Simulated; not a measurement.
# Two runs on GdIn

The cell is the one relaxed in the Materials Project (mp-19819), not relaxed further here; entries there can be hypothetical. The listed cell was then made from it by scaling, straining or moving an atom.

First run: DFT, PBEsol, all-electron LAPW, scalar-relativistic.

Command: `dft run input.yaml --threads 1 --pin off --max-ram 3072MiB --backend cpu --events-out ev --progress --plain --runs-dir out` The run took about 85 s on 1 thread of a shared machine.

```yaml
crystal:
  lattice:
    - [3.7604082666, 0.0, 0.0]
    - [0.0, 3.7604082666, 0.0]
    - [0.0, 0.0, 3.6367796421]
  atoms:
    - { symbol: Gd, position: [0.0, 0.0, 0.0], spin: 7.0 }
    - { symbol: In, position: [0.5, 0.5, 0.5] }
magnetization:
  spin_polarized: true
kpoints:
  mp_grid: { grid: [9, 9, 9] }
scf:
  occupations: { method: fermi_dirac, width: 0.05 }
hamiltonian:
  xc: pbesol
  pseudopotentials: { kind: all_electron, lapw: { basis_error: 0.00025 } }
output:
  forces: true
  stress: true
  eigenvalues: true
```

Result: converged; pressure 1.24 GPa; moment 7.18 μB; 12 SCF iterations.

Where the f shell is localised, expect the real compound to differ from this run without U.

No spin–orbit coupling, which matters for the heavy atoms here.

The input is then changed:

```diff
@@ -10,7 +10,8 @@
   spin_polarized: true
 kpoints:
-  mp_grid: { grid: [9, 9, 9] }
+  mp_grid: { grid: [9, 9, 9], shift: [0.5, 0.5, 0.5] }
 scf:
   occupations: { method: fermi_dirac, width: 0.05 }
+  lower_state_search: light
 hamiltonian:
   xc: pbesol
```

(1) Predict the outcome of the changed run.

Answers

(1) It converged; energy at zero smearing +0.8 meV/atom from the first run; pressure 1.21 GPa; moment 7.15 μB; 12 SCF iterations.
